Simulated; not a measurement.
BeSe:

```
CELL_PARAMETERS angstrom
0.00000 2.53500 2.53500
2.53500 0.00000 2.53500
2.53500 2.53500 0.00000
ATOMIC_POSITIONS crystal
Se 0.75000 0.75000 0.75000
Be 0.00000 0.00000 0.00000
```

Base run:

- Program: an electronic-structure code
- Functional: PBEsol
- Potentials or basis: built-in PAW
- Cutoff: 420 eV (not typed: the program's choice for these potentials)
- k mesh: 9 × 9 × 9
- Occupations: fermi-dirac, width 0.05 eV
- Spin: no spin polarisation

Its results: band gap on the k mesh 2.47 eV, indirect (least direct gap 4.54 eV); pressure 2.9 GPa.

Problem. After a change of settings the same cell gave: band gap on the k mesh 2.47 eV, indirect (least direct gap 4.49 eV); pressure 0.6 GPa. Which change was it?
A. functional from PBEsol to PBE; occupations from fermi-dirac, width 0.05 eV to gaussian, width 0.011 eV
B. functional from PBEsol to LDA
C. functional from PBEsol to PBE

Solution. B.

LDA binds more tightly than PBEsol, so the same cell stands under less pressure.

Caveats: the k mesh misses the band edges, so the gap on the mesh is wider than the one along the path; the PAW data sets come from PBE, with cores solved anew for the run's functional, which leaves a small shift of forces and pressure.

Wall times with 2 atoms in the input: PBE single point, 0.76 s; PBEsol band structure, 2 s; PBE band structure, 2.1 s; LDA band structure, 2.6 s. They ran on 2 threads of Arm Neoverse V2. Each time covers all that its run computed. The hosts were shared, so the times are rough. The program was a development build.
